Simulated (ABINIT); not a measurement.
Here is an ABINIT 10.8.3 (patched build) calculation.

run.abi

```
# Datasets: ground state, then fixed potential
ndtset 2

# Pseudopotentials
pp_dirpath "./"
pseudos "Y.LDA_PW-JTH.xml, N.LDA_PW-JTH.xml"

# Structure
acell 6.5168334932 6.5168334932 6.5168334932
rprim
     0.0000000000     0.7071067812     0.7071067812
     0.7071067812     0.0000000000     0.7071067812
     0.7071067812     0.7071067812     0.0000000000
ntypat 2
znucl 39 7
natom 2
typat 1 2
xred
     0.0000000000     0.0000000000     0.0000000000
     0.5000000000     0.5000000000     0.5000000000

# Plane-wave basis
ecut 707.496042 eV
pawecutdg 48.0

# Exchange and correlation
ixc 7

# Bands and occupations
occopt 3
tsmear 0.05 eV

# SCF cycle
nstep 100

# Output
iomode 3
prtwf 0
prteig 0
prtebands 0
prtden1 1
prtvha1 1
prtvclmb1 1
prtpot1 1

# Dataset 1
kptopt1 1
ngkpt1 9 9 9
nshiftk1 1
shiftk1 0.0 0.0 0.0
nband1 12
tolvrs1 1.0e-9

# Dataset 2: bands along G-X-W-K-G-L-U-W-L-K
iscf2 -2
getden2 1
nband2 18
nbdbuf2 4
tolwfr2 1.0e-11
kptopt2 -9
ndivsm2 6
prteig2 1
prtvol2 -3
kptbounds2
     0.0000000000     0.0000000000     0.0000000000
     0.5000000000     0.0000000000     0.5000000000
     0.5000000000     0.2500000000     0.7500000000
     0.3750000000     0.3750000000     0.7500000000
     0.0000000000     0.0000000000     0.0000000000
     0.5000000000     0.5000000000     0.5000000000
     0.6250000000     0.2500000000     0.6250000000
     0.5000000000     0.2500000000     0.7500000000
     0.5000000000     0.5000000000     0.5000000000
     0.3750000000     0.3750000000     0.7500000000
```

Potentials or basis: JTH PAW LDA v2.0.

Launch:

```bash
$ abinit run.abi > log 2>&1
```

Problem. Predict the pressure.

Solution. -6.1 GPa.

Problem. Estimate the band gap along the path.

Solution. 0.09 eV, indirect (least direct gap 0.47 eV).

Levels at the corners of the path, in eV from the valence-band top:
```
point  band 4  band 5  band 6  band 7  band 8  band 9  band 10  band 11  band 12  band 13
    Γ  -20.29  -12.70    0.00    0.00    0.00    3.07     3.07     3.07     4.21     5.12
    X  -20.63  -12.27   -1.48   -0.38   -0.38    0.09     6.90     7.34     7.97     7.97
    W  -20.72  -11.75   -2.18   -1.54   -1.54    3.96     3.96     7.41     7.99     8.89
    K  -20.54  -11.78   -2.22   -1.58   -1.32    2.40     6.26     7.07     7.83     8.75
    Γ  -20.29  -12.70    0.00    0.00    0.00    3.07     3.07     3.07     4.21     5.12
    L  -20.38  -10.86   -4.14   -2.29   -2.29    5.69     6.38     6.38     6.71    10.27
    U  -20.54  -11.78   -2.22   -1.58   -1.32    2.40     6.26     7.07     7.83     8.75
    W  -20.72  -11.75   -2.18   -1.54   -1.54    3.96     3.96     7.41     7.99     8.89
    L  -20.38  -10.86   -4.14   -2.29   -2.29    5.69     6.38     6.38     6.71    10.27
    K  -20.54  -11.78   -2.22   -1.58   -1.32    2.40     6.26     7.07     7.83     8.75
```

Expect the measured gap to be larger: semilocal functionals such as LDA lack the derivative discontinuity.

The LDA band structure behind this (2 atoms in its input) took 56 s of wall time on one thread of Intel Xeon Platinum 8259CL (Skylake/Cascade Lake). The host was shared, so the time is rough.
